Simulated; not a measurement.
Molecular dynamics on a 2×2×2 supercell (32 atoms) of Cu3N (Pm-3m), relaxed with r2SCAN. Forces come from PBEsol in a plane-wave code: a Langevin thermostat at fixed volume, 200 K, steps of 2 fs. Spin polarisation is off, nuclei are classical, and the run is far too short for thermal averages.

```yaml
crystal:
  lattice:
    - [7.5787401634, 0.0, 0.0]
    - [0.0, 7.5787401634, 0.0]
    - [0.0, 0.0, 7.5787401634]
  atoms:
    - { symbol: Cu, position: [0.25, 0.0, 0.0] }
    - { symbol: Cu, position: [0.0, 0.25, 0.0] }
    - { symbol: Cu, position: [0.0, 0.0, 0.25] }
    - { symbol: "N", position: [0.0, 0.0, 0.0] }
    - { symbol: Cu, position: [0.25, 0.0, 0.5] }
    - { symbol: Cu, position: [0.0, 0.25, 0.5] }
    - { symbol: Cu, position: [0.0, 0.0, 0.75] }
    - { symbol: "N", position: [0.0, 0.0, 0.5] }
    - { symbol: Cu, position: [0.25, 0.5, 0.0] }
    - { symbol: Cu, position: [0.0, 0.75, 0.0] }
    - { symbol: Cu, position: [0.0, 0.5, 0.25] }
    - { symbol: "N", position: [0.0, 0.5, 0.0] }
    - { symbol: Cu, position: [0.25, 0.5, 0.5] }
    - { symbol: Cu, position: [0.0, 0.75, 0.5] }
    - { symbol: Cu, position: [0.0, 0.5, 0.75] }
    - { symbol: "N", position: [0.0, 0.5, 0.5] }
    - { symbol: Cu, position: [0.75, 0.0, 0.0] }
    - { symbol: Cu, position: [0.5, 0.25, 0.0] }
    - { symbol: Cu, position: [0.5, 0.0, 0.25] }
    - { symbol: "N", position: [0.5, 0.0, 0.0] }
    - { symbol: Cu, position: [0.75, 0.0, 0.5] }
    - { symbol: Cu, position: [0.5, 0.25, 0.5] }
    - { symbol: Cu, position: [0.5, 0.0, 0.75] }
    - { symbol: "N", position: [0.5, 0.0, 0.5] }
    - { symbol: Cu, position: [0.75, 0.5, 0.0] }
    - { symbol: Cu, position: [0.5, 0.75, 0.0] }
    - { symbol: Cu, position: [0.5, 0.5, 0.25] }
    - { symbol: "N", position: [0.5, 0.5, 0.0] }
    - { symbol: Cu, position: [0.75, 0.5, 0.5] }
    - { symbol: Cu, position: [0.5, 0.75, 0.5] }
    - { symbol: Cu, position: [0.5, 0.5, 0.75] }
    - { symbol: "N", position: [0.5, 0.5, 0.5] }
kpoints:
  mp_grid: { grid: [2, 2, 2] }
hamiltonian:
  xc: pbesol
scf:
  occupations: { method: fermi_dirac, width: 0.02 }
md:
  ensemble: nvt_langevin
  temperature: 200
  timestep: 2.0
  n_steps: 40
  initial_velocities: maxwell_boltzmann
  seed: 2275
```

Run as `dft run input.yaml --threads 4 --pin off --max-ram 3686MiB --backend cpu --events-out ev --progress --plain --runs-dir out`. It ended after 7.6 min on 4 threads of Arm Neoverse V1 (shared host); peak host memory 3 GiB.

```tsv
step	t (fs)	T (K)	free energy F from step 0 (meV/atom)	kinetic energy (meV/atom)	largest force (eV/Å)
0	0	194	0.0	25.0	0.00
1	2	185	0.4	23.9	0.36
2	4	182	1.6	23.6	0.69
3	6	161	3.2	20.9	0.96
4	8	139	5.0	18.0	1.18
5	10	144	6.7	18.6	1.35
6	12	135	7.9	17.5	1.43
7	14	132	8.5	17.0	1.43
8	16	126	8.7	16.3	1.32
9	18	132	8.6	17.1	1.26
10	20	137	8.3	17.8	1.24
11	22	142	8.2	18.3	1.22
12	24	145	8.5	18.8	1.20
13	26	140	9.1	18.1	1.17
14	28	137	10.1	17.7	1.30
```

The temperature starts at 194 K, is lowest at step 8 (126 K, 16 fs) and ends at 137 K. The thermostat hasn't had time to restore it. The atoms start on their lattice sites with kinetic energy alone, so much of it first passes into potential energy. By the last step the atoms have moved 0.06 Å in the root mean square, the drift of the whole cell taken out, 0.12 Å at most. The job's limit cut the run after 14 of 40 steps.

Positions (Å) and forces (eV/Å) at step 14:
```
Cu   1.900   0.085  -0.039     0.423  -0.189   0.144
Cu  -0.023   1.909  -0.009     0.006   0.176  -0.041
Cu  -0.029  -0.009   1.862     0.144   0.036   0.192
N    0.045   0.012  -0.050    -0.542   0.271   0.258
Cu   1.931   0.026   3.809    -0.121  -0.046  -0.059
Cu   0.021   1.929   3.835    -0.047  -0.341  -0.072
Cu   0.075  -0.057   5.650    -0.174   0.156   0.008
N    0.044   0.057   3.774    -0.391  -0.607  -0.389
Cu   1.920   3.836   0.046    -0.719  -0.082  -0.046
Cu   0.018   5.721  -0.054    -0.003  -0.556   0.151
Cu   0.042   3.741   1.944    -0.193   0.150  -0.737
N    0.005   3.819   0.026    -0.325  -0.049  -0.076
Cu   1.921   3.765   3.740    -1.293   0.019   0.138
Cu   0.021   5.692   3.777    -0.052   0.142  -0.006
Cu  -0.015   3.792   5.679     0.048   0.037   0.428
N   -0.040   3.785   3.800    -0.037   0.509   0.199
Cu   5.710  -0.062  -0.021    -0.145   0.186   0.013
Cu   3.800   1.882  -0.025     0.058  -0.398   0.162
Cu   3.816  -0.021   1.963    -0.006   0.015  -0.466
N    3.792  -0.025   0.062     0.240   0.209  -0.193
Cu   5.682  -0.007   3.808     0.675   0.035   0.008
Cu   3.797   1.911   3.758    -0.063  -0.587   0.104
Cu   3.818   0.017   5.711    -0.013  -0.069   0.368
N    3.815  -0.015   3.841    -0.091  -0.012  -0.075
Cu   5.624   3.844  -0.015     1.164  -0.072   0.081
Cu   3.801   5.672  -0.015    -0.074  -0.051   0.047
Cu   3.776   3.808   1.907     0.001  -0.065   0.035
N    3.776   3.751   0.022    -0.057   0.376  -0.009
Cu   5.594   3.716   3.796     1.082   0.187   0.012
Cu   3.786   5.643   3.796     0.027   0.689   0.074
Cu   3.700   3.755   5.717     0.105   0.057  -0.213
N    3.741   3.785   3.818     0.371  -0.127  -0.040
```
